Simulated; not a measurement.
**TaTi: distorted cells**

Theory: DFT PBEsol, scalar-relativistic, plane waves, PAW.

Settings: cutoff 420 eV, Γ-centred mesh 16×16×10 on the computed 2-atom cell, Gaussian smearing of 0.10 eV; no spin polarisation.

Reference cell:

```yaml
crystal:
  lattice:
    - [1.63288, -2.29749, 0.00000]
    - [1.63288, 2.29749, 0.00000]
    - [0.00000, 0.00000, 4.68413]
  atoms:
    - { symbol: Ti, position: [0.50000, 0.50000, 0.50000] }
    - { symbol: Ta, position: [0.00000, 0.00000, 0.00000] }
```

Each variant moves atoms of this cell by the vectors given, if any (Å), and then applies a symmetric strain (tensor components, Cartesian axes). The reference cell isn't relaxed at this level. Energies are per atom at zero smearing, counted from the lowest variant. Pressure is positive in compression.

1. strain (xx yy zz yz xz xy, %) -6.56 3.04 1.84 0.00 0.00 0.00
2. strain (xx yy zz yz xz xy, %) -1.70 1.49 -1.32 0.00 0.00 0.00
3. strain (xx yy zz yz xz xy, %) -1.06 1.64 2.25 0.00 0.00 0.00

Question: Order the variants by energy, lowest first.

Answer: 2 (0.0 meV/atom), 1 (13.2 meV/atom), 3 (27.3 meV/atom).

Question: Order them by pressure, highest first.

Answer: 1 (-1.22 GPa), 2 (-2.43 GPa), 3 (-8.25 GPa).

Spin–orbit coupling is left out, which can shift energies with elements as heavy as these. Spin polarisation was left out, and a magnetic state may lie lower.

Time and hardware: 3 timed runs behind this (PBEsol single point; inputs of 2 atoms) needed 8 to 12 s of wall time each, on one thread (processor not recorded). The program was a development build.
